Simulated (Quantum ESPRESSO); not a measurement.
TmN under changes of volume

One of the cells (13.902 Å³/atom); the others are scaled copies at fixed shape and fractional positions:

```
Tm N
1.0
     0.00000    2.40450    2.40450
     2.40450    0.00000    2.40450
     2.40450    2.40450    0.00000
Tm N
1 1
Direct
  0.00000 0.00000 0.00000
  0.50000 0.50000 0.50000
```

| Property | Result |
| --- | --- |
| Program | Quantum ESPRESSO 7.5 |
| Functional | PBE |
| Potentials or basis | SSSP 1.3 efficiency PBE |
| Cutoff | 816 eV |
| Density cutoff | 6531 eV |
| k mesh | 10 × 10 × 10 |
| Occupations | fermi-dirac, width 0.05 eV |
| Spin | collinear spin, ferromagnetic start |
| Starting moments | [2.0, 0.0] μB |

```csv
volume (Å³/atom),energy over the lowest point (meV/atom),pressure (GPa),moment (μB per cell)
13.068,82.79,11.7,1.88
13.346,66.07,7.9,1.89
13.624,55.84,4.2,1.89
13.902,?,?,?
14.180,25.67,-1.0,1.90
14.458,0.00,-4.3,1.92
14.736,9.38,-6.6,1.92
```

Q: What does the run at 13.902 Å³/atom give?

A: Energy over the lowest point 26.48 meV/atom; pressure 1.9 GPa; moment 1.90 μB per cell.

The energies don't lie on one smooth curve, so no fit is given. The run at 14.458 Å³/atom lies farthest off, from a change of basis, grid or state.

Energies are extrapolated to zero smearing.

Caveats: the magnetic or orbital state may not be the lowest; without U or exact exchange the f levels are misplaced, which can close gaps and shift moments and volumes.

Cost: 7 timed runs behind this (PBE single point; inputs of 2 atoms) took 1.7 to 2.5 min of wall time each (median 1.9 min), on 2 MPI ranks of Arm Neoverse V1. Launch command: `OMP_NUM_THREADS=1 mpirun -n 2 pw.x -nk 2 -in pw.in > pw.out`. The hosts were shared with other jobs.
